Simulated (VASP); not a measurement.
# Settings for GaSb: self-consistent run

GaSb, P1 (no. 1), 2 atoms in the cell. PBE; PAW potentials Sb, Ga_d (PBE set). VASP 6.6.1. The atoms are moved at random off their ideal places.

Wanted: energy within 1 meV/atom; forces within 0.005 eV/Å; pressure within 0.1 GPa.

POSCAR:
```
GaSb
1.0
    0.0000000000      3.0590000000      3.0590000000
    3.0590000000      0.0000000000      3.0590000000
    3.0590000000      3.0590000000      0.0000000000
Sb Ga
1 1
Direct
    0.7535130000      0.7459370000      0.7504090000
    0.0001660000      0.0017710000     -0.0016480000
```

## FFT grids and symmetry tolerance typed by hand

| FFT grids and symmetry tolerance typed by hand | Energy less reference (meV/atom) | Forces, largest deviation (eV/Å) | Pressure (GPa) | SCF iterations |
|---|---|---|---|---|
| default | 0.0 | 0.0000 | 2.50 | 14 |
| NGX, NGY, NGZ = 42, 42, 42 | 0.0 | 0.0002 | 2.50 | 14 |
| NGX, NGY, NGZ = 26, 26, 26 | 0.0 | 0.0004 | 2.50 | 14 |
| NGX, NGY, NGZ = 22, 22, 22 | 0.0 | 0.0002 | 2.49 | 14 |
| NGX, NGY, NGZ = 18, 18, 18 | -0.7 | 0.0016 | 2.53 | 14 |
| NGXF, NGYF, NGZF = 50, 50, 50 | 0.0 | 0.0004 | 2.50 | 14 |
| NGXF, NGYF, NGZF = 98, 98, 98 | 0.0 | 0.0002 | 2.50 | 14 |
| SYMPREC = 0.001 | 0.0 | 0.0000 | 2.50 | 14 |
| SYMPREC = 1e-08 | 0.0 | 0.0000 | 2.50 | 14 |
| EWALD_CUTOFF = 2.0 | -1644.6 | 0.1054 | -16.37 | 14 |
| EWALD_CUTOFF = 8.0 | 0.0 | 0.0000 | 2.50 | 14 |

Chosen: NGX, NGY, NGZ = 22, 22, 22; it ran faster than the first row here, though the host's load varied.

## The input

INCAR:
```
SYSTEM = GaSb
PREC = Accurate
ENCUT = 520
EDIFF = 1E-7
ISMEAR = 0
SIGMA = 0.02
LREAL = .False.
LASPH = .True.
ALGO = Normal
NELM = 100
ISIF = 2
LWAVE = .False.
LCHARG = .False.
NGX = 22
NGY = 22
NGZ = 22
```

KPOINTS:
```
k-points
0
Gamma
  6 6 6
```

Commands:
```
cat potpaw_PBE.64/Sb/POTCAR potpaw_PBE.64/Ga_d/POTCAR > POTCAR
mpirun -np 1 vasp_std > vasp.out
```

The chosen input took VASP 6.6.1 27 s on 1 core (Intel Xeon Platinum 8488C (Sapphire Rapids)), a shared host.

## An input that fails: an FFT grid typed too coarse

It runs to its end, but against the unchanged starting input it is off by 11.2 meV/atom in the energy, 0.0068 eV/Å in the forces, 0.40 GPa in the pressure.

Changes against the starting input:
```
+ NGX = 12
+ NGY = 12
+ NGZ = 12
```
